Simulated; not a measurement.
All numbers below come from an electronic-structure code, DFT PBE, scalar-relativistic, plane waves, PAW. All cells share a 420 eV cutoff and Γ-centred k meshes spaced at most about 0.3 Å⁻¹ (about 0.25 or finer for metals, 2π included). No spin polarisation.

These are static total energies at zero pressure.

Compare these two cells of CaHg, each relaxed at this level.

A.

```xyz
4
Lattice="0.0000 3.6981 3.6981 3.6981 0.0000 3.6981 3.6981 3.6981 0.0000" Properties=species:S:1:pos:R:3 pbc="T T T"
Ca    0.0000    0.0000    0.0000
Ca    1.8491    1.8491    1.8491
Hg    3.6981    3.6981    3.6981
Hg    5.5472    5.5472    5.5472
```

B.

```xyz
2
Lattice="4.0921 0.0000 0.0000 -2.0461 3.5439 0.0000 0.0000 0.0000 4.2806" Properties=species:S:1:pos:R:3 pbc="T T T"
Ca    0.0000    0.0000    0.0000
Hg    2.0461    1.1813    2.1403
```

Problem. Which would you expect to be lower, and how large is the difference?

Solution. B is lower, by 86 meV/atom. A has the NaTl (B32) type, space group Fd-3m (No. 227), 25.3 Å³/atom and no gap on its mesh; B has the tungsten carbide type, space group P-6m2 (No. 187), 31.0 Å³/atom and no gap. Counting all near atoms (those within 1.25 times the shortest distance at each site; a plus sign parts nearer from farther groups), A has Ca 8+6, Hg 8+6 and B has Ca 6, Hg 6. The lower one is the more open, so pressure narrows the difference. In A, Ca is surrounded by 4 Hg at 3.20 Å, 4 Ca at 3.20 Å and 6 Hg at 3.70 Å; Hg has 4 Hg at 3.20 Å, 4 Ca at 3.20 Å and 6 Ca at 3.70 Å. In B, Ca has 6 Hg at 3.19 Å; Hg has 6 Ca at 3.19 Å. Both come from invented guesses. The lowest form computed isn't among them: it has the caesium chloride type, space group Pm-3m (No. 221), 27.5 Å³/atom, is reached from a Materials Project cell and lies 141 meV/atom below the best shown.

These runs have no spin–orbit coupling, which can matter for Hg. Cells relaxed within their symmetry can be saddle points. Some candidate types were left out of the draw beforehand, so a known form may be missing.
